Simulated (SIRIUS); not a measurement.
# MoSe2 in SIRIUS: settings compared, part 4 of 4

SIRIUS 7.12.0.

### 9 Equation of state, LDA, 37.90 Å³/atom (volume scaled by 1.04)

The input, sirius.json:

```json
{
  "control": {
    "processing_unit": "cpu",
    "std_evp_solver_name": "lapack",
    "gen_evp_solver_name": "lapack",
    "verbosity": 2,
    "print_forces": false,
    "ortho_rf": true,
    "use_second_variation": true,
    "rmt_max": 3.0,
    "num_bands_to_print": 24,
    "save_wf": true
  },
  "parameters": {
    "electronic_structure_method": "full_potential_lapwlo",
    "xc_functionals": ["XC_LDA_X", "XC_LDA_C_PW"],
    "core_relativity": "dirac",
    "valence_relativity": "iora",
    "num_fv_states": 77,
    "smearing": "fermi_dirac",
    "smearing_width": 0.0018374661,
    "pw_cutoff": 20,
    "gk_cutoff": 3.77,
    "lmax_apw": 10,
    "lmax_rho": 8,
    "lmax_pot": 8,
    "num_mag_dims": 0,
    "auto_rmt": 0,
    "ngridk": [6, 6, 1],
    "shiftk": [0, 0, 0],
    "num_dft_iter": 80,
    "energy_tol": 1e-07,
    "density_tol": 1e-05,
    "use_symmetry": true
  },
  "settings": {"tol_ne": 1e-10},
  "iterative_solver": {"type": "exact"},
  "mixer": {"type": "anderson", "beta": 0.5, "max_history": 8},
  "unit_cell": {
    "lattice_vectors": [[6.3584865101, 0.0, 0.0], [-3.1792432551, 5.5066108473, 0.0], [0.0, 0.0, 43.8323406456]],
    "atom_types": ["Mo", "Se"],
    "atom_files": {"Mo": "Mo.json", "Se": "Se.json"},
    "atoms": {
      "Mo": [[0.3333333333, 0.6666666667, 0.85196345], [0.6666666667, 0.3333333333, 0.14803655]],
      "Se": [
        [0.6666666667, 0.3333333333, 0.77976206],
        [0.3333333333, 0.6666666667, 0.07576083],
        [0.6666666667, 0.3333333333, 0.92423917],
        [0.3333333333, 0.6666666667, 0.22023794]
      ]
    }
  }
}
```

The input, Mo.json:

```json
{
  "name": "molybdenum",
  "symbol": "Mo",
  "number": 42,
  "mass": 95.96,
  "rmin": 1e-06,
  "rmt": 2.37,
  "nrmt": 800,
  "rinf": 17.03,
  "core": "1s2s2p3s3p3d",
  "valence": [
    {"basis": [{"enu": -0.36, "dme": 0, "n": 0, "auto": 0}, {"enu": -0.36, "dme": 1, "n": 0, "auto": 0}]},
    {"l": 0, "n": 1, "basis": [{"enu": -0.26, "dme": 0, "n": 0, "auto": 0}]},
    {"l": 1, "n": 2, "basis": [{"enu": -0.26, "dme": 0, "n": 0, "auto": 0}]},
    {"l": 2, "n": 3, "basis": [{"enu": -0.26, "dme": 0, "n": 0, "auto": 0}]},
    {"l": 3, "n": 4, "basis": [{"enu": -0.26, "dme": 0, "n": 0, "auto": 0}]}
  ],
  "lo": [
    {"l": 0, "basis": [{"enu": -0.26, "dme": 0, "n": 0, "auto": 0}, {"enu": -0.26, "dme": 1, "n": 0, "auto": 0}]},
    {
      "l": 0,
      "basis": [{"enu": -2.4759, "dme": 0, "n": 4, "auto": 1}, {"enu": -2.4759, "dme": 1, "n": 4, "auto": 1}]
    },
    {
      "l": 0,
      "basis": [{"enu": -2.4759, "dme": 1, "n": 4, "auto": 1}, {"enu": -0.26, "dme": 0, "n": 0, "auto": 0}]
    },
    {
      "l": 0,
      "basis": [{"enu": -0.26, "dme": 0, "n": 0, "auto": 0}, {"enu": 2.5885, "dme": 0, "n": 0, "auto": 0}]
    },
    {"l": 1, "basis": [{"enu": -0.26, "dme": 0, "n": 0, "auto": 0}, {"enu": -0.26, "dme": 1, "n": 0, "auto": 0}]},
    {
      "l": 1,
      "basis": [{"enu": -1.5313, "dme": 0, "n": 4, "auto": 1}, {"enu": -1.5313, "dme": 1, "n": 4, "auto": 1}]
    },
    {
      "l": 1,
      "basis": [{"enu": -1.5313, "dme": 1, "n": 4, "auto": 1}, {"enu": -0.26, "dme": 0, "n": 0, "auto": 0}]
    },
    {
      "l": 1,
      "basis": [{"enu": -0.26, "dme": 0, "n": 0, "auto": 0}, {"enu": 3.0158, "dme": 0, "n": 0, "auto": 0}]
    },
    {"l": 2, "basis": [{"enu": -0.26, "dme": 0, "n": 0, "auto": 0}, {"enu": -0.26, "dme": 1, "n": 0, "auto": 0}]},
    {"l": 2, "basis": [{"enu": -0.26, "dme": 1, "n": 0, "auto": 0}, {"enu": -0.26, "dme": 2, "n": 0, "auto": 0}]},
    {
      "l": 2,
      "basis": [{"enu": -0.26, "dme": 0, "n": 0, "auto": 0}, {"enu": 2.5173, "dme": 0, "n": 0, "auto": 0}]
    },
    {"l": 3, "basis": [{"enu": -0.26, "dme": 0, "n": 0, "auto": 0}, {"enu": -0.26, "dme": 1, "n": 0, "auto": 0}]},
    {
      "l": 3,
      "basis": [{"enu": -0.26, "dme": 0, "n": 0, "auto": 0}, {"enu": 2.8378, "dme": 0, "n": 0, "auto": 0}]
    }
  ],
  "free_atom": [... radial grid and density of the free atom, the start of the SCF ...]
}
```

The input, Se.json:

```json
{
  "name": "selenium",
  "symbol": "Se",
  "number": 34,
  "mass": 78.96,
  "rmin": 1e-06,
  "rmt": 2.23,
  "nrmt": 800,
  "rinf": 13.6,
  "core": "1s2s2p",
  "valence": [
    {"basis": [{"enu": -0.36, "dme": 0, "n": 0, "auto": 0}, {"enu": -0.36, "dme": 1, "n": 0, "auto": 0}]},
    {"l": 0, "n": 1, "basis": [{"enu": -0.4083, "dme": 0, "n": 0, "auto": 0}]},
    {"l": 1, "n": 2, "basis": [{"enu": -0.26, "dme": 0, "n": 0, "auto": 0}]},
    {"l": 2, "n": 3, "basis": [{"enu": -0.26, "dme": 0, "n": 0, "auto": 0}]},
    {"l": 3, "n": 4, "basis": [{"enu": -0.26, "dme": 0, "n": 0, "auto": 0}]}
  ],
  "lo": [
    {
      "l": 0,
      "basis": [{"enu": -0.4083, "dme": 0, "n": 0, "auto": 0}, {"enu": -0.4083, "dme": 1, "n": 0, "auto": 0}]
    },
    {
      "l": 0,
      "basis": [{"enu": -0.4083, "dme": 1, "n": 0, "auto": 0}, {"enu": -0.4083, "dme": 2, "n": 0, "auto": 0}]
    },
    {
      "l": 0,
      "basis": [{"enu": -7.8118, "dme": 0, "n": 3, "auto": 1}, {"enu": -7.8118, "dme": 1, "n": 3, "auto": 1}]
    },
    {
      "l": 0,
      "basis": [{"enu": -0.4083, "dme": 0, "n": 0, "auto": 0}, {"enu": 2.0047, "dme": 0, "n": 0, "auto": 0}]
    },
    {"l": 1, "basis": [{"enu": -0.26, "dme": 0, "n": 0, "auto": 0}, {"enu": -0.26, "dme": 1, "n": 0, "auto": 0}]},
    {
      "l": 1,
      "basis": [{"enu": -5.6206, "dme": 0, "n": 3, "auto": 1}, {"enu": -5.6206, "dme": 1, "n": 3, "auto": 1}]
    },
    {
      "l": 1,
      "basis": [{"enu": -5.6206, "dme": 1, "n": 3, "auto": 1}, {"enu": -0.26, "dme": 0, "n": 0, "auto": 0}]
    },
    {
      "l": 1,
      "basis": [{"enu": -0.26, "dme": 0, "n": 0, "auto": 0}, {"enu": 3.4401, "dme": 0, "n": 0, "auto": 0}]
    },
    {"l": 2, "basis": [{"enu": -0.26, "dme": 0, "n": 0, "auto": 0}, {"enu": -0.26, "dme": 1, "n": 0, "auto": 0}]},
    {
      "l": 2,
      "basis": [{"enu": -1.9795, "dme": 0, "n": 3, "auto": 1}, {"enu": -1.9795, "dme": 1, "n": 3, "auto": 1}]
    },
    {
      "l": 2,
      "basis": [{"enu": -1.9795, "dme": 1, "n": 3, "auto": 1}, {"enu": -0.26, "dme": 0, "n": 0, "auto": 0}]
    },
    {
      "l": 2,
      "basis": [{"enu": -0.26, "dme": 0, "n": 0, "auto": 0}, {"enu": 3.9227, "dme": 0, "n": 0, "auto": 0}]
    },
    {"l": 3, "basis": [{"enu": -0.26, "dme": 0, "n": 0, "auto": 0}, {"enu": -0.26, "dme": 1, "n": 0, "auto": 0}]},
    {"l": 3, "basis": [{"enu": -0.26, "dme": 0, "n": 0, "auto": 0}, {"enu": 3.239, "dme": 0, "n": 0, "auto": 0}]}
  ],
  "free_atom": [... radial grid and density of the free atom, the start of the SCF ...]
}
```

The input, sirius_start.json:

```json
{
  "control": {
    "processing_unit": "cpu",
    "std_evp_solver_name": "lapack",
    "gen_evp_solver_name": "lapack",
    "verbosity": 1,
    "print_forces": false,
    "ortho_rf": true,
    "use_second_variation": true,
    "rmt_max": 3.0,
    "num_bands_to_print": 24,
    "save_wf": false
  },
  "parameters": {
    "electronic_structure_method": "full_potential_lapwlo",
    "xc_functionals": ["XC_LDA_X", "XC_LDA_C_PW"],
    "core_relativity": "dirac",
    "valence_relativity": "iora",
    "num_fv_states": 77,
    "smearing": "fermi_dirac",
    "smearing_width": 0.0055123983,
    "pw_cutoff": 20,
    "gk_cutoff": 3.01,
    "lmax_apw": 10,
    "lmax_rho": 8,
    "lmax_pot": 8,
    "num_mag_dims": 0,
    "auto_rmt": 0,
    "ngridk": [2, 2, 1],
    "shiftk": [0, 0, 0],
    "num_dft_iter": 30,
    "energy_tol": 0.01,
    "density_tol": 0.05,
    "use_symmetry": true
  },
  "settings": {"tol_ne": 1e-10},
  "iterative_solver": {"type": "exact"},
  "mixer": {"type": "anderson", "beta": 0.5, "max_history": 8},
  "unit_cell": {
    "lattice_vectors": [[6.3584865101, 0.0, 0.0], [-3.1792432551, 5.5066108473, 0.0], [0.0, 0.0, 43.8323406456]],
    "atom_types": ["Mo", "Se"],
    "atom_files": {"Mo": "Mo.json", "Se": "Se.json"},
    "atoms": {
      "Mo": [[0.3333333333, 0.6666666667, 0.85196345], [0.6666666667, 0.3333333333, 0.14803655]],
      "Se": [
        [0.6666666667, 0.3333333333, 0.77976206],
        [0.3333333333, 0.6666666667, 0.07576083],
        [0.6666666667, 0.3333333333, 0.92423917],
        [0.3333333333, 0.6666666667, 0.22023794]
      ]
    }
  }
}
```

Potentials or basis: all-electron FP-LAPW, apw+lo standard.

The run is started by

```bash
OMP_NUM_THREADS=2 sirius.scf --input=sirius_start.json --output=start.json
OMP_NUM_THREADS=2 sirius.scf --input=sirius.json --output=output.json --task=1
```

Wall time 9.2 min (2 threads of Arm Neoverse V1, shared host); peak memory 1.4 GiB.

Results (log left out):

| Property | Result |
| --- | --- |
| Free energy | -484343.2187 eV |
| Band gap on the k mesh | 1.22 eV, indirect (least direct gap 1.32 eV) |
| All electrons inside the program's atomic spheres | Mo 39.74; Se 32.01 (radii Mo 2.37, Se 2.23 bohr) |

### 10 Equation of state, LDA, 38.63 Å³/atom (volume scaled by 1.06)

Edit sirius.json of step 9 so:

```diff
@@ -39,3 +39,3 @@
   "unit_cell": {
-    "lattice_vectors": [[6.3584865101, 0.0, 0.0], [-3.1792432551, 5.5066108473, 0.0], [0.0, 0.0, 43.8323406456]],
+    "lattice_vectors": [[6.3989875162, 0.0, 0.0], [-3.1994937581, 5.5416857476, 0.0], [0.0, 0.0, 44.1115350562]],
     "atom_types": ["Mo", "Se"],
```

Mo.json is that of step 9.

Se.json is that of step 9.

Edit sirius_start.json of step 9 so:

```diff
@@ -39,3 +39,3 @@
   "unit_cell": {
-    "lattice_vectors": [[6.3584865101, 0.0, 0.0], [-3.1792432551, 5.5066108473, 0.0], [0.0, 0.0, 43.8323406456]],
+    "lattice_vectors": [[6.3989875162, 0.0, 0.0], [-3.1994937581, 5.5416857476, 0.0], [0.0, 0.0, 44.1115350562]],
     "atom_types": ["Mo", "Se"],
```

The run is started by

```bash
OMP_NUM_THREADS=2 sirius.scf --input=sirius_start.json --output=start.json
OMP_NUM_THREADS=2 sirius.scf --input=sirius.json --output=output.json --task=1
```

Run time: 9.3 min. Hardware: 2 threads of Arm Neoverse V1, shared host; peak memory 1.4 GiB.

Results (log left out):

- Free energy: -484343.0586 eV
- Band gap on the k mesh: 1.19 eV, indirect (least direct gap 1.29 eV)
- All electrons inside the program's atomic spheres: Mo 39.71; Se 32.00, 31.99 (radii Mo 2.37, Se 2.23 bohr)

### 11 Equation of state, LDA

No new run: the results of the series are fitted here.

What came out:

| Item | Value |
| --- | --- |
| Equilibrium volume | 34.89 Å³/atom |
| Bulk modulus at fixed shape and positions | 77 GPa |
| Pressure derivative of the bulk modulus | 4.3 |

Energy against volume, from the lowest point:
| volume (Å³/atom) | energy (meV/atom) |
| --- | --- |
| 34.259 | 2.76 |
| 34.988 | 0.00 |
| 35.717 | 4.39 |
| 36.446 | 15.46 |
| 37.175 | 32.18 |
| 37.904 | 54.16 |
| 38.633 | 80.86 |

Caveat: the k mesh is coarse (spacing up to 0.36 Å⁻¹), so the values aren't converged; the cell was scaled at fixed shape and fractional positions, which overstates the stiffness of a crystal with free parameters, most of all of layers and chains.

### 12 Summary

| task | level | k mesh | cutoff (eV) | muffin tin radii | basis cutoff (gk_cutoff) | core states | local orbitals (radial functions) | reference energy of the basis | mesh quality | gap on the mesh (eV) | largest force (eV/Å) |
| --- | --- | --- | --- | --- | --- | --- | --- | --- | --- | --- | --- |
| band structure | LDA | 9 × 9 × 2 | 184 | Mo 2.42, Se 2.28 bohr | 3.68 1/bohr | Mo 1s2s2p3s3p3d, Se 1s2s2p3s | Mo 13, Se 13 | 0.06 Ha | not flagged | 1.27 | 0.41 |
| band structure | PBEsol | 9 × 9 × 2 | 184 | Mo 2.42, Se 2.28 bohr | 3.68 1/bohr | Mo 1s2s2p3s3p3d, Se 1s2s2p3s | Mo 13, Se 13 | 0.06 Ha | not flagged | 1.28 | 0.15 |
| equation of state | LDA | 6 × 6 × 1 | 193 | Mo 2.37, Se 2.23 bohr | 3.77 1/bohr | Mo 1s2s2p3s3p3d, Se 1s2s2p | Mo 13, Se 14 | - | coarse | - | - |

Alike in all rows: potentials or basis all-electron FP-LAPW, apw+lo standard; no spin polarisation; cell as given; smearing fermi-dirac 0.05 eV.

Caveats: some runs use coarse meshes; the cell was scaled at fixed shape and fractional positions, which overstates the stiffness of a crystal with free parameters, most of all of layers and chains (some runs).

Compare energies only between runs with the same functional and basis.
